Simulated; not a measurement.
# TiNi (P4/mmm): a series of runs, part 2 of 2

Earlier steps stand in the parts before.

## 3. Elastic constants, PBEsol, collinear spin, ferromagnetic start

input.yaml reads:

```yaml
crystal:
  lattice:
    - [2.735803, 0.0, 0.0]
    - [0.0, 2.735803, 0.0]
    - [0.0, 0.0, 3.58141]
  atoms:
    - { symbol: Ni, position: [0.0, 0.0, 0.0], spin: 1.0 }
    - { symbol: Ti, position: [0.5, 0.5, 0.5], spin: 1.0 }
hamiltonian:
  xc: pbesol
  pseudopotentials: { kind: paw }
magnetization:
  spin_polarized: true
kpoints:
  mp_grid: { grid: [8, 8, 6] }
scf:
  occupations: { method: fermi_dirac, width: 0.05 }
output:
  forces: true
  stress: true
elastic:
  mode: relaxed_ion
  stencil: two_point
```

Potentials or basis: built-in PAW.

On the command line:

```
$ dft run input.yaml --threads 2 --pin off --max-ram 5632MiB --backend cpu --events-out ev --progress --plain --runs-dir out
```

Output:

```text
Warning: RAYON_NUM_THREADS=2 ignored (pool sized by the plan → 2); use --threads N
Engine: dft, aarch64-unknown-linux-gnu
Pseudopotentials: kind: paw
Pseudopotential: Ni, paw, valence charge 18, recommended cutoff 420 eV (normal), Ni.paw
Pseudopotential: Ti, paw, valence charge 12, recommended cutoff 420 eV (normal), Ti.paw
Functional definition: PBEsol
  exchange = pbesol_x
  correlation = pbesol_c
Crystal: 2 atoms, lattice volume = 26.805 Å³
Basis set: ecut = 420 eV, 535 PW (Γ), exchange–correlation on 40×40×48 points (8 copies of the dense FFT grid, shifted against one another)
Bands: 20, of which v1, the nominal top of the filled ones, is band 15 counted from 1 (14 counted from 0)
Symmetry: 16 space group operations
Space group: P4/mmm (ITA 123), of the structure as read, at distance tolerance 3.0e-5 Å
Magnetic group: BNS 123.339 (UNI 999), of the structure as read, at distance tolerance 3.0e-5 Å
k-points: 60 of 384
Non-local potential: Ni, projectors of the file, l = 0: 3, l = 1: 2, l = 2: 3, l = 3: 1
Non-local potential: Ti, projectors of the file, l = 0: 3, l = 1: 2, l = 2: 3, l = 3: 1
PAW form: soft (Blöchl's): semilocal exchange-correlation on the pseudo side does not see the compensation charge
PAW frozen core: Ni, regenerated for the run's functional, and the local potential with it (the file was generated under x = pbe(κ = 0.804, μ = 0.2195149727645171), c = pbe(β = 0.06672455060314922))
PAW frozen core: Ti, regenerated for the run's functional, and the local potential with it (the file was generated under x = pbe(κ = 0.804, μ = 0.2195149727645171), c = pbe(β = 0.06672455060314922))
PAW one-centre angular grid: Ni, 590 points (default); XC on 64 Gauss nodes
PAW one-centre angular grid: Ti, 590 points (default); XC on 64 Gauss nodes
Initial density: superposition of atomic densities (chi_scale 0.1, normalization cell)
Starting moments: Σ|m| = 2 μB on 2 of 2 sites
Initial wavefunctions: pseudopotential atomic-orbital guess
Functional: x = pbesol(κ = 0.804, μ = 0.12345679012345678), c = pbesol(β = 0.046)
SCF 1 converged in 14 iterations: F = -8279.557860 eV  dr2 = 6.47e-9
Bands: 19, of which v1, the nominal top of the filled ones, is band 15 counted from 1 (14 counted from 0)
Initial density: read from a saved state, or passed on in memory by an earlier SCF of this step, an earlier step, the calling program or the single point that the run made first
Stability of the state it starts from, as read at its close in the collinear treatment: not read negative (Ritz values of 1 − χ₀K, real part plus size of imaginary part, from 0.36 to 0.38, by its mixing steps under the symmetry group of the SCF that read it); its run was given moments
iter 1 solved again at ethr=1.54e-9 eV; its pass at ethr=3.10e-3 eV (dr2=4.63e-7 eV) is discarded
SCF iter   1: F=—  HF=-8279.557860 eV  |F-HF|=—  |Δ(HF+E_count)|=         —  Δρ=2.05e-6 (↑2.05e-6 ↓2.05e-6)  dr2=6.62e-9  dr2_m=0.00e0  M=0.000 μB ∫|m|=0.000 μB  β_m=0.30  ethr=1.54e-9  ⟨swp⟩=3.8  Hψ=8151  notcnv=0
preconditioner: auto → none  [metal: Δε(μ)=0.011 eV  Ē_g=4.151 eV  σ=0.050 eV  W_gap=0.05  n_scr=6 (ndim 8)  ℏωp=26.8 eV  f_vac=0.000  D(μ)=2.55/eV (n_scr^D=28)]
SCF iter   2: F=—  HF=-8279.557860 eV  |F-HF|=—  |Δ(HF+E_count)|=   4.85e-9  Δρ=9.16e-6 (↑9.16e-6 ↓9.16e-6)  dr2=8.10e-8  dr2_m=0.00e0  M=0.000 μB ∫|m|=0.000 μB  β_m=0.30  ethr=2.21e-11  ⟨swp⟩=2.0  Hψ=1791  notcnv=0
SCF iter   3: F=—  HF=-8279.557860 eV  |F-HF|=—  |Δ(HF+E_count)|=   4.75e-9  Δρ=7.00e-7 (↑7.00e-7 ↓7.00e-7)  dr2=5.60e-10  dr2_m=0.00e0  M=0.000 μB ∫|m|=0.000 μB  β_m=0.28  ethr=2.21e-11  ⟨swp⟩=2.0  Hψ=1547  notcnv=0
SCF iter   4: F=—  HF=-8279.557860 eV  |F-HF|=—  |Δ(HF+E_count)|=  3.27e-11  Δρ=1.09e-7 (↑1.09e-7 ↓1.09e-7)  dr2=3.69e-12  dr2_m=0.00e0  M=0.000 μB ∫|m|=0.000 μB  β_m=0.52  ethr=1.87e-12  ⟨swp⟩=1.0  Hψ=1142  notcnv=0
SCF iter   5: F=—  HF=-8279.557860 eV  |F-HF|=—  |Δ(HF+E_count)|=  3.64e-12  Δρ=1.01e-7 (↑1.01e-7 ↓1.01e-7)  dr2=8.95e-12  dr2_m=0.00e0  M=0.000 μB ∫|m|=0.000 μB  β_m=0.52  ethr=1.23e-14 (applied; sched 1.00e-12)  ⟨swp⟩=2.0  Hψ=1898  notcnv=0
SCF iter   6: F=-8279.557860 eV  HF=-8279.557860 eV  |F-HF|=0.00e0  |Δ(HF+E_count)|=  1.82e-12  Δρ=8.60e-9 (↑8.60e-9 ↓8.60e-9)  dr2=6.01e-14  dr2_m=0.00e0  M=0.000 μB ∫|m|=0.000 μB  ethr=1.00e-12  ⟨swp⟩=3.2  Hψ=4301  notcnv=0
SCF 2 converged in 6 iterations: F = -8279.557860 eV  dr2 = 6.01e-14
[... 129 lines left out ...]
Entropy (-TS):   -0.021273 eV (-10.636 meV/atom)
Fermi energy:    16.049030 eV
--- Per-component energies (eV) ---
  E_band       = -450.041972
  E_kinetic    = 556.531233
  E_local      = -4594.804076  (includes V_loc(G=0)·N_el)
  E_nonlocal   = 643.356418
  E_hartree    = 1934.466380
  E_xc         = -182.010378
  E_vxc        = -231.939739  (∫ρ·V_xc dr)
  E_paw        = -2616.251584  (= ΣΔE_a)
  E_vpaw       = -692.119205  (= ΣTr[D̂ρ^β])
  E_aug_tail   = 0.000619  (compensation charges beyond the density's cutoff)
  E_ewald      = -4021.161872
  E_core_change = 0.336673  (= ΣΔE_core)
  E_smearing   = -0.021273  (= −TS)
  E_closure    = -0.000000  (closes the sum)
  Σ components = -8279.557860   (vs F -8279.557860, Δ=0.00e0)
--- Forces (eV/Å), atoms counted from 1 ---
  atom   1  Ni    -0.00000000     0.00000000     0.00000000
  atom   2  Ti     0.00000000    -0.00000000    -0.00000000
  max |Σ_I F_I| component: 4.55e-29 eV/Å
--- Stress (GPa, compression-positive) ---
       -4.895418      -0.000000       0.000000
       -0.000000      -4.895418      -0.000000
        0.000000      -0.000000      -8.807582
  P = ⅓ Tr σ = -6.1995 GPa (-61.995 kbar)
--- Band table (eV; the first three rows and the last of 120) ---
  k-point 0 ↑: bands = ["-87.0359", "-47.6285", "-47.5196", "-47.5196", "-40.5578", "-16.9283", "-16.5713", "-16.5713", "8.3793", "12.1217", "12.6435", "14.1937", "14.1937", "14.8626", "15.7510", "16.6871", "18.9685", "18.9685", "19.4215"]
  k-point 1 ↑: bands = ["-87.0359", "-47.6292", "-47.5196", "-47.5196", "-40.5563", "-16.9443", "-16.5711", "-16.5711", "8.7544", "12.2056", "12.7621", "14.2458", "14.2458", "14.8777", "15.5878", "16.2792", "18.7007", "18.7007", "18.9953"]
  k-point 2 ↑: bands = ["-87.0359", "-47.6304", "-47.5195", "-47.5195", "-40.5533", "-16.9761", "-16.5707", "-16.5707", "9.7896", "12.2156", "13.0498", "14.3626", "14.3626", "14.9082", "15.0792", "15.2113", "18.0773", "18.2011", "18.2011"]
  k-point 59 ↓: bands = ["-87.0299", "-47.6224", "-47.5561", "-47.5561", "-40.3883", "-17.1133", "-17.1133", "-16.8299", "13.0430", "13.4867", "13.5046", "13.5046", "14.5535", "14.5535", "14.5846", "15.3370", "18.7730", "20.3838", "23.0322"]
--- Elastic constants: 4 strain directions × 2 members + reference (group order 16) ---
  dense FFT box of the reference and of every strained cell: 20×20×24
  strains applied: 11, 33, 23, 12; error gains: componentwise 1.00 (the most a stress slope's error grows in a printed constant), spectral 1.41 (1 for all six strains in a standard setting)
  C = ∂σ_k/∂η_j (tension-positive GPa; Voigt order 11 22 33 23 13 12):
       145.083    135.032    140.983      0.000      0.000     -0.000
       135.032    145.083    140.983      0.000      0.000     -0.000
       137.009    137.009    200.858      0.000      0.000      0.000
         0.000      0.000      0.000     68.618      0.000     -0.000
         0.000      0.000      0.000     -0.000     68.618      0.000
         0.000      0.000      0.000      0.000      0.000     38.011
  reference stress σ⁰ (GPa):      4.895      4.895      8.808      0.000     -0.000      0.000
  C* (energy form; C + prestress term) asymmetry max|C*_kj − C*_jk| = 6.208e-2 GPa — a small one proves nothing (zero by symmetry where the batch's group is 432, −43m or m−3m); a large one is finite-difference/SCF noise where every solve meets its electron count
  moduli (Voigt/Reuss/Hill, GPa): K = 146.34/140.04/143.19   G = 40.25/16.43/28.34   E = 79.76   ν = 0.407
  mechanically stable: yes (min eigenvalue of sym C = 10.05 GPa)
  strain η (Voigt 11):  stress-route row diagonal C_11 = 145.08 GPa, energy-path curvature d²(F+E_count+ΔE)/dδ²/Ω₀ = 145.61 GPa
         δ    σ_11 (GPa)             F (eV)   n_scf  n_hpsi   n_pw
    -2.000e-3       4.6030       -8279.5594485      10   38880    544   relax 0 steps, max|allowed force component| 9.86e-32 eV/Å
     2.000e-3       5.1833       -8279.5561729      10   40408    544   relax 0 steps, max|allowed force component| 3.16e-30 eV/Å
  strain η (Voigt 33):  stress-route row diagonal C_33 = 200.86 GPa, energy-path curvature d²(F+E_count+ΔE)/dδ²/Ω₀ = 201.28 GPa
         δ    σ_33 (GPa)             F (eV)   n_scf  n_hpsi   n_pw
    -2.000e-3       8.4041       -8279.5607379       9   21563    540   relax 0 steps, max|allowed force component| 2.37e-29 eV/Å
     2.000e-3       9.2075       -8279.5548425      13   27614    544   relax 0 steps, max|allowed force component| 2.07e-29 eV/Å
  strain η (Voigt 23):  stress-route row diagonal C_44 = 68.62 GPa, energy-path curvature d²(F+E_count+ΔE)/dδ²/Ω₀ = 65.65 GPa
         δ    σ_23 (GPa)             F (eV)   n_scf  n_hpsi   n_pw
    -2.000e-3      -0.1372       -8279.5578368      15   60536    544   relax 0 steps, max|allowed force component| 0.00e0 eV/Å
     2.000e-3       0.1372       -8279.5578368      10   48746    544   relax 0 steps, max|allowed force component| 0.00e0 eV/Å
  strain η (Voigt 12):  stress-route row diagonal C_66 = 38.01 GPa, energy-path curvature d²(F+E_count+ΔE)/dδ²/Ω₀ = 36.03 GPa
         δ    σ_12 (GPa)             F (eV)   n_scf  n_hpsi   n_pw
    -2.000e-3      -0.0760       -8279.5578476      12   39874    544   relax 0 steps, max|allowed force component| 1.64e-28 eV/Å
     2.000e-3       0.0760       -8279.5578476      10   31441    544   relax 0 steps, max|allowed force component| 1.73e-28 eV/Å
```

Run time: 15 s. Hardware: 2 threads of Arm Neoverse V2, shared host; peak memory 0.41 GiB.

What came out:

| Quantity | Value |
| --- | --- |
| Free energy | -8279.5579 eV |
| Pressure | -6.2 GPa |
| Band gap on the k mesh | none (metal or under the smearing width) |
| Net moment | 0.00 μB per cell |
| Absolute moment | 0.00 μB per cell |
| Voigt bulk modulus | 146 GPa |

Elastic tensor in Voigt notation (GPa, in the Cartesian axes of the cell as first typed):
```
145 135 141   0   0   0
135 145 141   0   0   0
137 137 201   0   0   0
  0   0   0  69   0   0
  0   0   0   0  69   0
  0   0   0   0   0  38
```

Caveat: the cell is more than 3 GPa from zero pressure, which shifts response properties; elastic constants of metals need much finer meshes, so these are rough; the PAW data sets come from PBE, with cores solved anew for the run's functional, which leaves a small shift of forces and pressure.
